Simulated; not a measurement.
## TiI2: convergence with k mesh

TiI2:

```
I Ti
1.0
     3.86044    0.00000    0.00000
    -1.93022    3.34324    0.00000
     0.00000    0.00000    7.61704
I Ti
2 1
Cartesian
  1.9302 1.1144 5.8538
  0.0000 2.2288 1.7633
  0.0000 0.0000 0.0000
```

The cell comes from a database or a generator and needn't be the stable form of this composition.

| Property | Result |
| --- | --- |
| Program | unnamed code |
| Task | convergence study |
| Functional | r2SCAN |
| Potentials or basis | built-in PAW |
| Cutoff | 500 eV (not typed: the program's choice for these potentials) |
| k mesh | 3 × 3 × 1 |
| Occupations | fermi-dirac, width 0.05 eV |
| Spin | spin-orbit coupling, no magnetisation |

These are the settings of the first run; the series varies k mesh, with any setting tied to it.

Hardware: 2 threads of Arm Neoverse V2, on a shared host.

Question: The values tried are 3 × 3 × 1, 3 × 3 × 2, 4 × 4 × 2, 5 × 5 × 2, 6 × 6 × 3, 7 × 7 × 3, 9 × 9 × 4, 11 × 11 × 5, 13 × 13 × 6, loosest first. From which on does the largest force stay within 0.005 eV/Å of the tightest run that finished?

Answer: From 11 × 11 × 5 on.

```csv
k mesh,"energy less the tightest run, at zero smearing (meV/atom)",pressure (GPa),largest force (eV/Å),SCF cycles,CPU time (s),peak memory (GiB)
3 × 3 × 1,-38.26,-0.64,0.240,11,17,0.79
3 × 3 × 2,-39.89,-0.61,0.274,10,22,0.85
4 × 4 × 2,11.03,-0.21,0.121,12,29,0.86
5 × 5 × 2,8.52,-0.27,0.085,13,34,0.86
6 × 6 × 3,-2.96,-0.37,0.066,10,43,0.93
7 × 7 × 3,-4.95,-0.36,0.069,12,58,0.94
9 × 9 × 4,2.43,-0.28,0.067,13,120,1.1
11 × 11 × 5,-1.48,-0.32,0.074,13,180,1.3
13 × 13 × 6,0.00,-0.30,0.074,13,280,1.6
```

Against the tightest run, the pressure stays within 0.1 GPa from 4 × 4 × 2 on. Not settled before the last step: the energy (to 1 meV/atom). Meshes of other sizes hit other points, so gaps and Fermi surfaces needn't settle smoothly. The tightest run that finished is the yardstick and may itself not be fully converged.

Caveat, for the tightest run too: semilocal functionals often make such compounds metallic where correlation or magnetic order opens a gap, which also shifts bond lengths; the PAW data sets come from PBE, with cores solved anew for the run's functional, which leaves a small shift of forces and pressure.
